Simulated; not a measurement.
The system is Pt.

```
Pt
1.0
     0.00000    1.96090    1.96090
     1.96090    0.00000    1.96090
     1.96090    1.96090    0.00000
Pt
1
Cartesian
  0.0000 0.0000 0.0000
```

Program: an electronic-structure code. Alike in all runs: task band structure; no spin polarisation; cell as given; k mesh 12 × 12 × 12; cutoff (eV) 270; smearing fermi-dirac 0.05 eV; basis error allowed 0.001 eV/atom.

**Question.** Order these runs on this cell by their pressure, lowest first.
A. level PBEsol; potentials or basis all-electron LAPW, inner shells corrected to Dirac's equation
B. level PBEsol; potentials or basis all-electron LAPW, non-relativistic
C. level LDA; potentials or basis all-electron LAPW, scalar-relativistic

**Answer.** C (-6.0 GPa), A (-0.5 GPa), B (33.5 GPa).

Caveats: the pressure on the cell as given is tens of GPa (some runs); relativity is left out, which matters for the heavier elements (some runs).

Runs at the PBE level aren't shown here.

Wall-clock times: LDA band structure, 11 s on one thread of Arm Neoverse V2; PBEsol band structure (2 runs), 13 to 14 s each on one thread of Arm Neoverse V1. This isn't a like-for-like benchmark. The hosts were shared, so the times are rough. The program was a development build.
